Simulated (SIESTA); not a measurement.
MgZnO2 under changes of volume

One of the cells (12.571 Å³/atom); the others are scaled copies at fixed shape and fractional positions:

```
CELL_PARAMETERS angstrom
3.32759 0.00000 0.00000
-1.66380 2.88178 0.00000
0.00000 0.00000 5.24360
ATOMIC_POSITIONS crystal
Zn 0.66667 0.33333 0.00318
Mg 0.33333 0.66667 0.49674
O 0.66667 0.33333 0.38934
O 0.33333 0.66667 0.88273
```

The cell comes from a database or a generator and needn't be the stable form of this composition.

* Program: SIESTA 5.4.2
* Functional: PBE
* Potentials or basis: PseudoDojo 0.4 standard (PBE files)
* Basis: DZP (energy shift 0.003 Ry; two zetas on semicore shells)
* Grid cutoff: 800 Ry
* Energy shift: 0.003 Ry
* k mesh: 9 × 9 × 5
* Occupations: fermi-dirac, width 0.05 eV
* Spin: no spin polarisation

```csv
volume (Å³/atom),energy over the lowest point (meV/atom),pressure (GPa),gap on the mesh (eV),largest force (eV/Å)
11.585,?,?,?,?
11.831,11.50,6.7,1.90,0.084
12.078,3.49,3.8,1.85,0.099
12.571,0.00,-1.3,1.75,0.111
12.817,3.64,-3.4,1.71,0.117
13.064,10.39,-5.4,1.66,0.126
```

Q: What does the run at 11.585 Å³/atom give?

A: Energy over the lowest point 24.26 meV/atom; pressure 10.1 GPa; gap on the mesh 1.95 eV; largest force 0.067 eV/Å.

Worked out: A Birch-Murnaghan fit of order 3 (a polynomial in V^(-2/3)) to the other rows has its minimum at 12.43 Å³/atom with B0 = V·E''(V) = 120 GPa and B' = 4.6 at fixed shape and positions, which overstates the stiffness. It gives 24.29 meV/atom at 11.585 Å³/atom, against the run's 24.26, and -dE/dV = 10.0 GPa, against 10.1. A straight line through the other rows of the gap, of slope -2.41 eV per unit of ln V (its deformation potential), extrapolates to 1.95 eV, against the run's 1.95.

Energies are extrapolated to zero smearing.

Caveats: short orbitals over semicore shells can move pressures by several GPa; the valence orbitals were made in a potential fitted to the semicore shell under them, which widens gaps by tenths of an eV or more; an odd mesh through Γ misses points on the zone boundary, where band edges often lie; the basis of atomic orbitals isn't converged, which shifts pressures, moduli and gaps.

Time and hardware: 6 timed runs behind this (PBE single point; inputs of 4 atoms) needed 35 to 41 s of wall time each (median 37 s), on one thread of Arm Neoverse V2. Launch command of the longest: `siesta MgZnO2.fdf > MgZnO2.out 2>&1`. The hosts were shared, so the times are rough.
